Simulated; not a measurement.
# Si3N4: the cell at several levels of theory, part 2 of 2

Plane waves. The steps go on from the part before.

**3. Relaxation with r2SCAN**

The cell of step 2 is the starting point.

input.yaml reads:

```yaml
crystal:
  lattice:
    - [7.8119147827, 0.0, 0.0]
    - [-3.9059573913, 6.765316654, 0.0]
    - [0.0, 0.0, 5.662397422]
  atoms:
    - { symbol: Si, position: [0.0824479528, 0.5703030415, 0.1966052293] }
    - { symbol: Si, position: [0.4878550887, 0.9175520472, 0.1966052293] }
    - { symbol: Si, position: [0.9138189522, 0.1672791143, 0.9883397586] }
    - { symbol: Si, position: [0.5703030415, 0.0824479528, 0.6966052293] }
    - { symbol: Si, position: [0.0861810478, 0.2534601621, 0.4883397586] }
    - { symbol: Si, position: [0.1672791143, 0.9138189522, 0.4883397586] }
    - { symbol: Si, position: [0.4296969585, 0.5121449113, 0.1966052293] }
    - { symbol: Si, position: [0.7465398379, 0.8327208857, 0.4883397586] }
    - { symbol: Si, position: [0.9175520472, 0.4878550887, 0.6966052293] }
    - { symbol: Si, position: [0.5121449113, 0.4296969585, 0.6966052293] }
    - { symbol: Si, position: [0.8327208857, 0.7465398379, 0.9883397586] }
    - { symbol: Si, position: [0.2534601621, 0.0861810478, 0.9883397586] }
    - { symbol: "N", position: [0.3445477452, 0.3900370269, 0.4693524631] }
    - { symbol: "N", position: [0.0454892818, 0.6554522548, 0.4693524631] }
    - { symbol: "N", position: [0.3900370269, 0.3445477452, 0.9693524631] }
    - { symbol: "N", position: [0.6099629731, 0.9545107182, 0.4693524631] }
    - { symbol: "N", position: [0.0, 0.0, 0.9890147048] }
    - { symbol: "N", position: [0.9957483777, 0.3145727724, 0.7344613124] }
    - { symbol: "N", position: [0.0, 0.0, 0.4890147048] }
    - { symbol: "N", position: [0.6666666667, 0.3333333333, 0.640836685] }
    - { symbol: "N", position: [0.6811756053, 0.6854272276, 0.2344613124] }
    - { symbol: "N", position: [0.6554522548, 0.0454892818, 0.9693524631] }
    - { symbol: "N", position: [0.9545107182, 0.6099629731, 0.9693524631] }
    - { symbol: "N", position: [0.3333333333, 0.6666666667, 0.140836685] }
    - { symbol: "N", position: [0.0042516223, 0.3188243947, 0.2344613124] }
    - { symbol: "N", position: [0.3188243947, 0.0042516223, 0.7344613124] }
    - { symbol: "N", position: [0.6854272276, 0.6811756053, 0.7344613124] }
    - { symbol: "N", position: [0.3145727724, 0.9957483777, 0.2344613124] }
kpoints:
  mp_grid: { grid: [6, 6, 4] }
hamiltonian:
  xc: r2scan
scf:
  occupations: { method: fermi_dirac, width: 0.02 }
relax:
  f_tol: 0.005
  cell: {}
```

The program printed:

```text
Engine: dft, x86_64-unknown-linux-gnu
Pseudopotentials: kind: paw
Pseudopotential: Si, paw, valence charge 4, recommended cutoff 500 eV (meta_gga), Si.paw
Pseudopotential: N, paw, valence charge 5, recommended cutoff 500 eV (meta_gga), N.paw
Functional definition: r2SCAN
  parameter k0 = 0.174
  parameter k1 = 0.065
  parameter a1 = 4.9479
  exchange = r2scan_x(k0 = k0, k1 = k1, a1 = a1)
  correlation = r2scan_c
Crystal: 28 atoms, lattice volume = 299.258 Å³
Basis set: ecut = 500 eV, 7587 PW (Γ), exchange–correlation on 240×240×180 points (64 copies of the dense FFT grid, shifted against one another)
Bands: 92, of which v1, the nominal top of the filled ones, is band 64 counted from 1 (63 counted from 0)
Symmetry: 6 space group operations
Space group: P31c (ITA 159), of the structure as read, at distance tolerance 6.7e-5 Å
k-points: 24 of 144 (time reversal used)
Non-local potential: Si, projectors of the file, l = 0: 2, l = 1: 2, l = 2: 2
Non-local potential: N, projectors of the file, l = 0: 2, l = 1: 2, l = 2: 1
PAW form: soft (Blöchl's): semilocal exchange-correlation on the pseudo side does not see the compensation charge
PAW frozen core: Si, regenerated for the run's functional (the file was generated under x = pbe(κ = 0.804, μ = 0.2195149727645171), c = pbe(β = 0.06672455060314922))
PAW frozen core: N, regenerated for the run's functional (the file was generated under x = pbe(κ = 0.804, μ = 0.2195149727645171), c = pbe(β = 0.06672455060314922))
PAW one-centre angular grid: Si, 302 points (default); XC on 160 Gauss nodes
PAW one-centre angular grid: N, 302 points (default); XC on 160 Gauss nodes
Initial density: superposition of atomic densities (neutral atoms: chi_scale 0, normalization atom), corrected by the library's trained network
Initial wavefunctions: pseudopotential atomic-orbital guess
Functional: x = r2scan, c = r2scan; τ floored in thin density (d = 2e-4 eV/Å³)
SCF iter   1: F=—  HF=-13860.716035 eV  |F-HF|=—  |Δ(HF+E_count)|=         —  Δρ=7.52e-3  dr2=1.55e-1  dr2_τ=3.00e0  ethr=1.77e-3  ⟨swp⟩=7.0  Hψ=11434  notcnv=0  defer=93
preconditioner: auto → Resta (q_TF=auto, 2.368 Å⁻¹)  ε∞=3.6  [insulator: Δε(μ)=5.314 eV  Ē_g=15.185 eV  σ=0.020 eV  W_gap=1.00  n_scr=58 (ndim 8)  ℏωp=24.3 eV  f_vac=0.030  D(μ)=0.00/eV (n_scr^D=0)  ε∞_Penn≈3.6]
SCF iter   2: F=—  HF=-13861.507359 eV  |F-HF|=—  |Δ(HF+E_count)|=   7.91e-1  Δρ=5.53e-3  dr2=6.37e-2  dr2_τ=1.55e-3  ethr=1.21e-4  ⟨swp⟩=3.0  Hψ=4368  notcnv=0  defer=528
SCF iter   3: F=—  HF=-13861.499642 eV  |F-HF|=—  |Δ(HF+E_count)|=   7.72e-3  Δρ=1.14e-3  dr2=2.97e-3  dr2_τ=5.06e-4  ethr=4.97e-5  ⟨swp⟩=3.1  Hψ=3252  notcnv=0  defer=96
automatic band count: iteration 3 solves 74 bands in place of 92: the levels show a gap, and the empty bands left out lie too high to hold charge; the band table lists the bands solved (type scf.n_extra_bands for more)
SCF iter   4: F=—  HF=-13861.500026 eV  |F-HF|=—  |Δ(HF+E_count)|=   3.84e-4  Δρ=2.96e-4  dr2=1.88e-4  dr2_τ=5.93e-5  ethr=2.32e-6  ⟨swp⟩=2.0  Hψ=3216  notcnv=0  defer=96
SCF iter   5: F=—  HF=-13861.499806 eV  |F-HF|=—  |Δ(HF+E_count)|=   2.20e-4  Δρ=8.98e-5  dr2=1.75e-5  dr2_τ=1.60e-6  ethr=1.47e-7  ⟨swp⟩=2.0  Hψ=3111  notcnv=0  defer=96
SCF iter   6: F=—  HF=-13861.499859 eV  |F-HF|=—  |Δ(HF+E_count)|=   5.27e-5  Δρ=2.77e-5  dr2=2.09e-6  dr2_τ=1.36e-7  ethr=1.37e-8  ⟨swp⟩=2.0  Hψ=3304  notcnv=0  defer=96
SCF iter   7: F=—  HF=-13861.499860 eV  |F-HF|=—  |Δ(HF+E_count)|=   6.12e-7  Δρ=7.71e-6  dr2=2.23e-7  dr2_τ=2.26e-8  ethr=1.64e-9  ⟨swp⟩=2.0  Hψ=3165  notcnv=0  defer=96
SCF iter   8: F=-13861.499860 eV  HF=-13861.499860 eV  |F-HF|=7.32e-9  |Δ(HF+E_count)|=   3.61e-8  Δρ=3.36e-6  dr2=3.63e-8  dr2_τ=3.99e-9  ethr=7.81e-11  ⟨swp⟩=4.8  Hψ=6545  notcnv=0
SCF 1 converged in 8 iterations: F = -13861.499860 eV  dr2 = 3.63e-8
relax step   1: F+E_penalty+E_count = -13861.49985965 eV  Δ(F+E_penalty+E_count) = +0.000e0 eV  max|allowed force component| = 1.627e-1 eV/Å  Δτ_max = 0.0000 Å  P = -5.608 GPa  Ω = 299.258 Å³  (8 SCF iters, dr2 threshold 1.00e-7 eV, accepted)
[... 13 lines left out ...]
relax step   2: F+E_penalty+E_count = -13861.59333084 eV  Δ(F+E_penalty+E_count) = -9.347e-2 eV  max|allowed force component| = 9.291e-2 eV/Å  Δτ_max = 0.0037 Å  P = -2.767 GPa  Ω = 295.693 Å³  energy of the carried Pulay correction = +8.862e-4 eV  (5 SCF iters, dr2 threshold 2.80e-6 eV, accepted)
[... 11 lines left out ...]
relax step   3: F+E_penalty+E_count = -13861.62264160 eV  Δ(F+E_penalty+E_count) = -2.931e-2 eV  max|allowed force component| = 9.534e-3 eV/Å  Δτ_max = 0.0028 Å  P = +0.094 GPa  Ω = 292.342 Å³  energy of the carried Pulay correction = +1.729e-3 eV  (5 SCF iters, dr2 threshold 2.80e-6 eV, accepted)
[... 10 lines left out ...]
relax step   4: F+E_penalty+E_count = -13861.62268250 eV  Δ(F+E_penalty+E_count) = -4.090e-5 eV  max|allowed force component| = 6.234e-3 eV/Å  Δτ_max = 0.0007 Å  P = +0.002 GPa  Ω = 292.459 Å³  energy of the carried Pulay correction = +1.699e-3 eV  (5 SCF iters, dr2 threshold 2.66e-8 eV, accepted)
[... 11 lines left out ...]
relax step   5: F+E_penalty+E_count = -13861.62269571 eV  Δ(F+E_penalty+E_count) = -1.321e-5 eV  max|allowed force component| = 2.450e-4 eV/Å  Δτ_max = 0.0007 Å  P = +0.000 GPa  Ω = 292.468 Å³  energy of the carried Pulay correction = +1.697e-3 eV  (6 SCF iters, dr2 threshold 2.43e-9 eV, accepted)
[... 8 lines left out ...]
relax step   6: F+E_penalty+E_count = -13861.62090176 eV  Δ(F+E_penalty+E_count) = +1.794e-3 eV  max|allowed force component| = 2.518e-4 eV/Å  Δτ_max = 0.0000 Å  P = +0.006 GPa  Ω = 292.468 Å³  stress off target by 6.61e-3 GPa  SCF on the basis re-selected at this cell (its energy is not comparable with the rows above)  (4 SCF iters)
basis re-selected at this cell: Δ(F+E_penalty+E_count) = +1.794e-3 eV, ΔP = +0.006 GPa vs the last step (what re-selecting the basis moved, of the pressure what is left beyond the Pulay correction that the steps carried, after the strain that the cell walked since its last selection, with what the two solves' SCF thresholds leave and, on support functions, any second-order correction that the steps lacked; it is no measure of the basis error at this ecutwfc). This SCF's stress stands 6.61e-3 GPa from its target on what of the cell is left free (relax.cell.stress_tol is 5.00e-2 GPa) and its largest allowed force component is 2.52e-4 eV/Å (relax.f_tol is 5.00e-3 eV/Å): within both
SCF converged after 4 iterations
Free energy (F): -13861.620902 eV
Harris-Foulkes:  -13861.620902 eV  (|F-HF|=1.29e-10)
Internal energy: -13861.620902 eV  (E = F + TS)
E sigma→0 (E₀):  -13861.620902 eV
Fermi energy:    10.443994 eV
--- Per-component energies (eV) ---
  E_band       = 43.880166
  E_kinetic    = 2719.554792
  E_local      = -4292.765809  (includes V_loc(G=0)·N_el)
  E_nonlocal   = 998.584524
  E_hartree    = 1437.539341
  E_xc         = -1609.033096
  E_vxc        = -2007.309588  (∫ρ·V_xc dr)
  E_paw        = -8306.227704  (= ΣΔE_a)
  E_vpaw       = -357.458719  (= ΣTr[D̂ρ^β])
  E_aug_tail   = 0.000353  (compensation charges beyond the density's cutoff)
  E_vtau       = 108.195594  (kinetic-family band-sum trace: ∫τ·v_τ [+ j·A + Jᵃ·Aᵃ] dr)
  E_ewald      = -4807.883074
  E_core_change = -1.390229  (= ΣΔE_core)
  E_smearing   = -0.000000  (= −TS)
  E_closure    = -0.000000  (closes the sum)
  Σ components = -13861.620902   (vs F -13861.620902, Δ=0.00e0)
--- Forces (eV/Å), atoms counted from 1 ---
  atom   1  Si    -0.00000489     0.00002744    -0.00003490
  atom   2  Si     0.00002621    -0.00000949    -0.00003490
  atom   3  Si     0.00018724    -0.00015725    -0.00010433
  atom   4  Si     0.00002621     0.00000949    -0.00003490
  atom   5  Si     0.00004256    -0.00024078    -0.00010433
  atom   6  Si    -0.00022980     0.00008353    -0.00010433
  atom   7  Si    -0.00002132    -0.00001795    -0.00003490
  atom   8  Si     0.00018724     0.00015725    -0.00010433
  atom   9  Si    -0.00002132     0.00001795    -0.00003490
  atom  10  Si    -0.00000489    -0.00002744    -0.00003490
  atom  11  Si     0.00004256     0.00024078    -0.00010433
  atom  12  Si    -0.00022980    -0.00008353    -0.00010433
  atom  13  N      0.00025179    -0.00004560     0.00006494
  atom  14  N     -0.00016539    -0.00019526     0.00006494
  atom  15  N     -0.00016539     0.00019526     0.00006494
  atom  16  N     -0.00008641     0.00024086     0.00006494
  atom  17  N      0.00000000    -0.00000000     0.00012719
  atom  18  N     -0.00006854     0.00013017    -0.00003698
  atom  19  N     -0.00000000     0.00000000     0.00012719
  atom  20  N     -0.00000000     0.00000000     0.00015661
  atom  21  N     -0.00006854    -0.00013017    -0.00003698
  atom  22  N     -0.00008641    -0.00024086     0.00006494
  atom  23  N      0.00025179     0.00004560     0.00006494
  atom  24  N     -0.00000000     0.00000000     0.00015661
  atom  25  N     -0.00007846     0.00012444    -0.00003698
  atom  26  N      0.00014700    -0.00000573    -0.00003698
  atom  27  N     -0.00007846    -0.00012444    -0.00003698
  atom  28  N      0.00014700     0.00000573    -0.00003698
  max |Σ_I F_I| component: 1.00e-4 eV/Å
--- Stress (GPa, compression-positive) ---
        0.005869      -0.000000      -0.000000
        0.000000       0.005869      -0.000000
       -0.000000      -0.000000       0.006607
  P = ⅓ Tr σ = 0.0061 GPa (0.061 kbar)
--- Band table (eV; the first three rows and the last of 24) ---
  k-point 0: bands = ["-11.2168", "-9.6282", "-9.6282", "-9.1525", "-9.1525", "-9.0926", "-9.0733", "-8.6983", "-7.8993", "-7.8993", "-7.7020", "-7.7020", "-7.5286", "-7.5062", "-7.4284", "-7.3463", "-1.8322", "-1.8322", "-1.3620", "-1.3620", "-0.0505", "-0.0412", "-0.0412", "0.0579", "0.3146", "0.6618", "0.6618", "1.2854", "1.5541", "1.5541", "1.7270", "1.9832", "2.3287", "2.3287", "2.5226", "2.5226", "3.3018", "3.3018", "3.3499", "3.3499", "3.8134", "3.8134", "3.8301", "3.8782", "4.0198", "4.0198", "4.5725", "4.8374", "4.8374", "5.2468", "5.6415", "5.6415", "5.7280", "6.1095", "6.1706", "6.4989", "6.4989", "6.5089", "6.5089", "7.0034", "7.0034", "7.0256", "7.3766", "7.6910", "13.0913", "13.0913", "13.3360", "13.8570", "13.8570", "14.2316", "14.2316", "14.3021", "14.4558", "14.4558", "15.0075", "15.0941", "15.3470", "15.3470", "15.7773", "16.1000", "16.3001", "16.3332", "16.3332", "16.7242", "16.7242", "17.1480", "17.3739", "17.3739", "17.6710", "17.7477", "17.9730", "17.9730"]
[... 3 lines left out ...]
--- Relaxed structure (5 steps of the walk, 5 accepted, 1 SCFs on fresh bases) ---
  F+E_penalty+E_count = -13861.62090176 eV   max|allowed force component| = 2.518e-4 eV/Å   (the final SCF, on the basis selected at the relaxed cell)
  cell:  # Å, volume = 292.4678 Å³
    - [7.752329538399313, -2.8647351311668557e-11, -1.3066579859749481e-17]
    - [-3.876164769174847, 6.71371431877662, 4.020529326957249e-18]
    - [-9.471194984897952e-18, -2.103116511389845e-18, 5.619309383204411]
  atoms:
    - { symbol: Si, position: [0.08204090806752398, 0.5695713111503231, 0.1963076212978223] }
    - { symbol: Si, position: [0.48753040308279916, 0.917959091932476, 0.1963076212978223] }
    - { symbol: Si, position: [0.9137212673265024, 0.16715937062080094, 0.9884820889966847] }
    - { symbol: Si, position: [0.569571311150323, 0.082040908067524, 0.6963076212978222] }
    - { symbol: Si, position: [0.08627873267349756, 0.2534381032942985, 0.48848208899668455] }
    - { symbol: Si, position: [0.16715937062080094, 0.9137212673265023, 0.48848208899668455] }
    - { symbol: Si, position: [0.4304286888496767, 0.5124695969172007, 0.1963076212978223] }
    - { symbol: Si, position: [0.7465618967057015, 0.8328406293791991, 0.48848208899668455] }
    - { symbol: Si, position: [0.917959091932476, 0.4875304030827991, 0.6963076212978222] }
    - { symbol: Si, position: [0.5124695969172007, 0.43042868884967683, 0.6963076212978222] }
    - { symbol: Si, position: [0.8328406293791989, 0.7465618967057014, 0.9884820889966847] }
    - { symbol: Si, position: [0.2534381032942985, 0.08627873267349753, 0.9884820889966847] }
    - { symbol: N, position: [0.3446659960853998, 0.39021175562932664, 0.4690321715926661] }
    - { symbol: N, position: [0.04554575954392698, 0.6553340039146002, 0.4690321715926661] }
    - { symbol: N, position: [0.39021175562932664, 0.3446659960853998, 0.9690321715926659] }
    - { symbol: N, position: [0.6097882443706734, 0.9544542404560732, 0.4690321715926661] }
    - { symbol: N, position: [9.024055852992157e-21, 1.0137229148707955e-20, 0.9891472496316157] }
    - { symbol: N, position: [0.9965865239078899, 0.3148100526226983, 0.7349236956278659] }
    - { symbol: N, position: [9.024055852993023e-21, 1.0137229148708388e-20, 0.4891472496316159] }
    - { symbol: N, position: [0.6666666666666667, 0.33333333333333337, 0.6407436978232661] }
    - { symbol: N, position: [0.6817764712851915, 0.6851899473773014, 0.23492369562786605] }
    - { symbol: N, position: [0.6553340039146001, 0.04554575954392692, 0.9690321715926659] }
    - { symbol: N, position: [0.954454240456073, 0.6097882443706734, 0.9690321715926659] }
    - { symbol: N, position: [0.3333333333333333, 0.6666666666666667, 0.14074369782326618] }
    - { symbol: N, position: [0.003413476092110041, 0.3182235287148084, 0.234923695627866] }
    - { symbol: N, position: [0.31822352871480836, 0.0034134760921099906, 0.7349236956278659] }
    - { symbol: N, position: [0.6851899473773015, 0.6817764712851917, 0.7349236956278659] }
    - { symbol: N, position: [0.3148100526226984, 0.9965865239078902, 0.23492369562786605] }
```

It took 11 s on 1 × NVIDIA H100 80GB HBM3 with 4 threads of AMD EPYC 7R13 (Zen 3), shared host; peak host memory 1.4 GiB.

Step by step:

| step | energy change (meV/atom) | largest force (eV/Å) | pressure (GPa) | volume (Å³/atom) |
| --- | --- | --- | --- | --- |
| 1 | 0.0 | 0.1627 | -5.61 | 10.688 |
| 2 | -3.3 | 0.0929 | -2.77 | 10.560 |
| 3 | -4.4 | 0.0095 | 0.09 | 10.441 |
| 4 | -4.4 | 0.0062 | 0.00 | 10.445 |
| 5 | -4.4 | 0.0002 | 0.00 | 10.445 |
| 6 | -4.3 | 0.0003 | 0.01 | 10.445 |

Step 6 solves the same cell on a plane-wave basis chosen anew, so the energy can jump there without a move.

The table lists every geometry solved, with passes on a fresh basis, whose energies don't compare exactly with the rows above.

```
                       before   after   change
                a (Å)   7.812   7.752  -0.76 %
                c (Å)   5.662   5.619  -0.76 %
     volume (Å³/atom)  10.688  10.445  -2.27 %
shortest distance (Å)   1.734   1.720  -0.80 %
          space group    P31c    P31c     same
```

**4. The cells side by side**

This closing draws on all 2 parts.

| level | a (Å) | c (Å) | volume (Å³/atom) | space group | SCF geometries |
| --- | --- | --- | --- | --- | --- |
| PBE | 7.812 | 5.662 | 10.688 | P31c | 7 |
| r2SCAN | 7.752 | 5.619 | 10.445 | P31c | 6 |

**Reading.** From the start to the first minimum the volume moved by +2.3 %. r2SCAN gives the smallest cell and PBE the largest; they differ by 2.3 % in volume, a mean of 0.8 % in length.
